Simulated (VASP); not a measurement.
Runs of VASP 6.6.1 on TiClO. The structure is orthorhombic, space group Pmmn (No. 59). The conventional cell has a = 3.380 Å, b = 3.790 Å, c = 8.030 Å, α = 90.00°, β = 90.00°, γ = 90.00°. Ti (site symmetry mm2) has 2 O at 1.95 Å as nearest neighbours. Around Cl (site symmetry mm2) lie 2 Ti at 2.32 Å. Around O (site symmetry mm2) lie 2 Ti at 1.95 Å. 

| U | gap on the mesh (eV) | pressure (GPa) | relaxed volume (Å³/atom) | largest force (eV/Å) |
| --- | --- | --- | --- | --- |
| Ti d U = 4 eV | none | 0.0 | (a) | - |
| Ti d U = 2 eV | none | 0.0 | 18.32 | 0.01 |
| Ti d U = 6 eV | none | 0.0 | (b) | 0.01 |
| Ti d U = 3 eV | none | 0.0 | 18.38 | 0.01 |
| Ti d U = 5 eV | none | 0.0 | 18.71 | 0.01 |

Alike in all rows: task relaxation of cell and atoms; level PBE+U; potentials or basis VASP PAW PBE potentials, release 64 (Ti_sv, Cl, O); no spin polarisation; cell relaxed; k mesh 6 × 5 × 3; cutoff (eV) 600; smearing fermi-dirac 0.05 eV.

Question: Estimate the missing entries.

Answer: (a) 18.67; (b) 18.85.

Caveats: this functional lacks dispersion, which binds the layers, so the pressure and a relaxed spacing across them are unreliable; U without spin polarisation on a metal has little footing.

A gap of «none» marks a metal or a gap under the smearing width.

Timing: 5 timed runs behind this (PBE+U cell relaxation; inputs of 6 atoms) needed 18 to 23 min of wall time each (median 21 min), on one MPI rank of Intel Xeon Platinum 8375C (Ice Lake). Launch command: `mpirun -np 1 vasp_std > vasp.out`. The hosts were shared, so the times are rough.
